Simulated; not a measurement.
# Run on VRu (P4/mmm) — field of 200 T on the spins

The calculation used an electronic-structure code, DFT, PBE, all-electron LAPW, scalar-relativistic.

Command: `dft run input.yaml --threads 1 --pin off --max-ram 3072MiB --backend cpu --events-out ev --progress --plain --runs-dir out`

```yaml
crystal:
  lattice:
    - [2.944, 0.0, 0.0]
    - [0.0, 2.944, 0.0]
    - [0.0, 0.0, 3.126]
  atoms:
    - { symbol: V, position: [0.5, 0.5, 0.5], spin: 0.05 }
    - { symbol: Ru, position: [0.0, 0.0, 0.0] }
magnetization:
  spin_polarized: true
  magnetic_field: 200
kpoints:
  mp_grid: { grid: [10, 10, 9] }
scf:
  occupations: { method: fermi_dirac, width: 0.08 }
  convergence: { dr2_threshold: 1.0e-10 }
  lower_state_search: "off"
hamiltonian:
  xc: pbe
  pseudopotentials: { kind: all_electron, lapw: { basis_error: 0.001 } }
output:
  forces: true
  stress: true
  eigenvalues: false
```

Output:

```
settings of this run that can trade accuracy for cost: output.eigenvalues: false. Do not mix this run's numbers with those of runs without the same settings; the input reference describes each key
LAPW: plane waves up to 8.531 Å⁻¹, error target 1.0e-3 eV per atom; small_component_spin mean_spin; V in spheres of 1.270 Å, 13 of its electrons in bands, Dirac shells []; Ru in spheres of 1.333 Å, 26 of its electrons in bands, Dirac shells [] (how accurate: hamiltonian.pseudopotentials.lapw.basis_error, Limitations)
Engine: dft
Pseudopotentials: kind: all_electron
Pseudopotential: V, LAPW, valence charge 13, lapw/all_electron/scalar/gaussian/V, Koelling and Harmon's equation, gaussian nucleus
Pseudopotential: Ru, LAPW, valence charge 26, lapw/all_electron/scalar/gaussian/Ru, Koelling and Harmon's equation, gaussian nucleus
Functional definition: PBE
  parameter kappa = 0.804
  parameter beta = 0.06672455060314922
  exchange = pbe_x(kappa = kappa, mu = beta*pi^2/3)
  correlation = pbe_c(beta = beta)
Crystal: 2 atoms, lattice volume = 27.093 Å³
Basis set: ecut = 277.2736481299527 eV, 261 PW (Γ), exchange–correlation at level 2
Bands: 24, of which v1, the nominal top of the filled ones, is band 20 counted from 1 (19 counted from 0)
Symmetry: 16 space group operations
Space group: P4/mmm (ITA 123), of the structure as read, at distance tolerance 3.0e-5 Å
Magnetic group: BNS 123.339 (UNI 999), of the structure as read, at distance tolerance 3.0e-5 Å
k-points: 105 of 900
Non-local potential: V, projectors of the file, none
Non-local potential: Ru, projectors of the file, none
Initial density: superposition of atomic densities (chi_scale 0.1, normalization cell)
Starting moments: Σ|m| = 0.05 μB on 1 of 2 sites
Magnetic field: 200 T along the axis of the moments, on the spin alone (11.5768 meV per μB along it)
Initial wavefunctions: plane waves of lowest kinetic energy (no species holds an atomic orbital)
Functional: x = pbe(κ = 0.804, μ = 0.2195149727645171), c = pbe(β = 0.06672455060314922)
iter 1 solved again at ethr=8.59e-3 eV; its pass at ethr=1.00e-1 eV (dr2=3.35e0 eV) is discarded
SCF iter   1: F=—  HF=-149129.350150 eV  |F-HF|=—  |Δ(HF+E_count)|=         —  Δρ=4.66e-2 (↑4.66e-2 ↓4.65e-2)  dr2=3.35e0  dr2_m=2.50e-5  M=0.063 μB ∫|m|=0.063 μB  β_m=1.00  ethr=8.59e-3  ⟨swp⟩=2.0  Hψ=34050  notcnv=0
preconditioner: auto → none  [metal: Δε(μ)=0.004 eV  Ē_g=4.717 eV  σ=0.080 eV  W_gap=0.01  n_scr=6 (ndim 8)  ℏωp=25.7 eV  f_vac=0.000  D(μ)=2.52/eV (n_scr^D=28)  sad-step TF]
[...]
the basis was enlarged: its passes take 585.3 KiB over the memory plan, 2 of 2 planned eigensolver slots
[...]
the basis was enlarged: its passes take 745.0 KiB over the memory plan, 2 of 2 planned eigensolver slots
[...]
Magnetization: 0.4526 μB (19.7263 up, 19.2737 down)
Absolute magnetization: 0.4913 μB (∫|ρ↑−ρ↓|)
Spin contamination: 0.0085 ħ² per cell (⟨S²⟩ above its minimum at these occupations)
Per-site moments (μB) at R_I (Å): [(0.41265584976859593, 1.2698954898210355), (0.010927114766950297, 1.3332827211440645)]
Free energy (F): -149127.746939 eV
Harris-Foulkes:  -149127.746939 eV  (|F-HF|=5.82e-11)
Internal energy: -149127.680933 eV  (E = F + TS)
E sigma→0 (E₀):  -149127.713936 eV
Entropy (-TS):   -0.066005 eV (-33.003 meV/atom)
Fermi energy:    21.984860 eV
--- Per-component energies (eV) ---
  E_band       = -2648.808925
  E_kinetic    = 154319.580962
  E_xc         = -4877.934525
  E_zeeman     = -0.005239  (= −μ_B·B·M)
  E_electrostatic = -298569.322132  (all electrons and nuclei)
  E_smearing   = -0.066005  (= −TS)
  E_closure    = 0.000000  (closes the sum)
  E_atoms      = -149109.627462  (free atoms, spherical and without spin; not in F)
  Σ components = -149127.746939   (vs F -149127.746939, Δ=0.00e0)
  Basis errors (estimates in eV, not in F): energy 2.6e-4 per atom: plane waves 2.1e-4 (1.1e-4 summed), levels above the bands 1.2e-9, relativity 3.7e-8, radial functions 4.9e-5, core shells 1.1e-6; eigenvalues (radial functions only) 1.8e-6; not estimated: angular momenta, meshes, grids; target (lapw.basis_error) 1.0e-3; muffin-tin radii V 1.270 Å, Ru 1.333 Å
--- Forces (eV/Å), atoms counted from 1 ---
  atom   1  V     -0.00000000    -0.00000000     0.00000000
  atom   2  Ru     0.00000000    -0.00000000     0.00000000
  max |Σ_I F_I| component: 6.90e-30 eV/Å
--- Stress (GPa, compression-positive) ---
        2.761504      -0.000000       0.000000
       -0.000000       2.761504      -0.000000
        0.000000      -0.000000      -1.690852
  P = ⅓ Tr σ = 1.2774 GPa (12.774 kbar)
settings of this run that can trade accuracy for cost: output.eigenvalues: false. Do not mix this run's numbers with those of runs without the same settings; the input reference describes each key
```

Site moments (μB): V1 0.41, Ru2 0.01. Cell moment 0.45 μB.

The magnetic group in the log treats spin as a scalar label, without spin–orbit coupling.

The runs typed with the search for lower states off end where their start leads. These are results for the start and cell typed. The real compound can order otherwise, in a larger cell, or not at all, since semilocal functionals at zero temperature often overstate magnetism.

It took 2.3 min on 1 thread of Arm Neoverse V2 (shared host), peak memory 0.61 GiB.
